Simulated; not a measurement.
Task: a check of forces and pressure against finite differences of Al₂O₃ (distorted cell), with the Python package of the program (0.2.0). Give the script and its output. Level of theory (first run): PBEsol, PAW, cutoff 540 eV, 6×6×2 k-points, fixed occupations.

```yaml
crystal:
  lattice:
    - [2.88432, 0.00000, 0.00000]
    - [-1.44216, 2.49790, 0.00000]
    - [0.00000, 0.00000, 9.33675]
  atoms:
    - { symbol: Al, position: [0.98669, 0.99152, 0.15295] }
    - { symbol: Al, position: [0.99694, 0.99804, 0.85154] }
    - { symbol: O, position: [0.32468, 0.65448, 0.22292] }
    - { symbol: O, position: [0.67421, 0.35015, 0.00286] }
    - { symbol: O, position: [0.32811, 0.64863, 0.77657] }
```

Script `fdcheck_al2o3.py`:
```python
"""Do the forces of Al2O3 match the slope of the free energy with displaced atoms."""

import dft as az
import numpy as np

vectors0 = np.array([
    [2.88432, 0.0, 0.0],
    [-1.44216, 2.4979, 0.0],
    [0.0, 0.0, 9.33675],
])
sites = [
    ("Al", [0.98669, 0.99152, 0.15295]),
    ("Al", [0.99694, 0.99804, 0.85154]),
    ("O", [0.32468, 0.65448, 0.22292]),
    ("O", [0.67421, 0.35015, 0.00286]),
    ("O", [0.32811, 0.64863, 0.77657]),
]


def build(cell):
    crystal = az.Crystal(lattice=az.Lattice.of(cell))
    for symbol, position in sites:
        crystal = crystal.atom(symbol, position)
    return crystal

def solve(crystal):
    return (
        crystal.calculation()
        .functional(az.Functional.PBESOL)
        .occupations(az.OccupationsMethod.FIXED)  # whole-number filling, right only where there is a gap
        .basis(540, xc_grid=2)  # cutoff of the orbital basis
        .kpoints(6, 6, 2)  # the mesh must be finer for metals
        .scf(tolerance=1e-09)
        .forces()
        .stress()
        .run(threads=1)
    ).report


centre = solve(build(vectors0))
start = build(vectors0)
# central difference: F = -(E(+h) - E(-h)) / 2h
print(f"force on atom 1 along x: analytic {centre['forces_ev_ang'][1][0]:.4f} eV/A")
for h in (0.005, 0.02):
    shift = np.eye(3)[0] * h @ np.linalg.inv(vectors0)
    plus, minus = (solve(start.move(1, to=np.array(sites[1][1]) + sign * shift))["lagrangian_ev"] for sign in (1, -1))
    print(f"  step {h} A: numerical {-(plus - minus) / (2 * h):.4f} eV/A")
# P = -dF/dV; the difference feels the change of the plane-wave count with the cell
volume = abs(np.linalg.det(vectors0))
larger, smaller = (solve(build(vectors0 * (1 + sign * 0.005) ** (1 / 3)))["lagrangian_ev"] for sign in (1, -1))
numerical = -(larger - smaller) / (0.01 * volume) * 160.21766
print(f"pressure: analytic {np.trace(centre['stress_gpa']) / 3:.3f}, numerical {numerical:.3f} GPa")
```

Output of `python fdcheck_al2o3.py`:
```text
DeckWarning: output.stress: scf.convergence.dr2_threshold = 1e-9 eV is looser than the 5e-10 eV advised for a printed stress (1e-10 eV for each atom of the cell: 5). What an SCF threshold leaves in a stress goes as its square root, and in the free energy as [...]
force on atom 1 along x: analytic 0.2197 eV/A
  step 0.005 A: numerical 0.2198 eV/A
  step 0.02 A: numerical 0.2199 eV/A
pressure: analytic -3.036, numerical -3.034 GPa
```
(Warnings from the package without file and line, shortened.)

Reading the output:
- Pressure is positive in compression.
- The cell is a database structure, distorted on purpose.
- The central difference errs as the square of the step, so the shorter step is the fairer test; what remains comes from the finite grid and the SCF threshold.
- Wall time of the script: 40 s on 1 thread of Arm Neoverse V2, on a shared host, peak memory 0.4 GiB.
